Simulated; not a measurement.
## ScPO₄, a database entry at a rescaled volume

```
Sc P O
1.0
    -3.25605    3.25605    2.86824
     3.25605   -3.25605    2.86824
     3.25605    3.25605   -2.86824
Sc P O
2 2 8
Direct
  0.87500 0.12500 0.75000
  0.12500 0.87500 0.25000
  0.62500 0.37500 0.25000
  0.37500 0.62500 0.75000
  0.63760 0.20710 0.43050
  0.20710 0.27660 0.56950
  0.27660 0.20710 0.06950
  0.20710 0.63760 0.93050
  0.36240 0.79290 0.56950
  0.79290 0.36240 0.06950
  0.72340 0.79290 0.93050
  0.79290 0.72340 0.43050
```

Level: PBE, no spin polarisation; 420 eV; 6×6×6 Γ-centred mesh; fermi-dirac occupations (width 0.1 eV); the program, fixed geometry.

(1) What is the formation energy?

(2) Which orbitals make up the band edges?

(3) Where is the largest force?

(4) Metal or insulator? Give the gap.

(5) Is the cell too large or too small?

Origin: a database entry at a rescaled volume. Caveats: atoms or cell far from equilibrium.

## Answers

(1) -2.85 eV an atom against the elements' usual phases (free molecules for gases, crystals otherwise, with no correction for O₂ or N₂), so it is bound against them; other compounds may still compete. Relaxing would lower it.

(2) Within 0.7 eV of the edges, the states project mainly on O p (97 %) below the gap and on Sc d (87 %) above it.

(3) The largest is on O7 (and as large on other atoms): 1.18 eV/Å, components (0.00, -0.95, -0.70). It makes 177° with the line to a nearest neighbour, P3 at 1.52 Å, pointing away from it.

(4) The gap is 4.80 eV, indirect (the least direct gap found is 5.06 eV). A semilocal functional usually gives too small a gap.

(5) The pressure is 14.6 GPa (compression positive), so with the atoms held at these fractions the cell would first expand; the forces are large, so a full relaxation may end otherwise. The principal stresses 13.8, 13.8, 16.0 GPa differ, so its shape would change too.

Run time: the run behind this (12 atoms in its input) took 2 min of wall time on one thread (processor not recorded). The program was a development build.
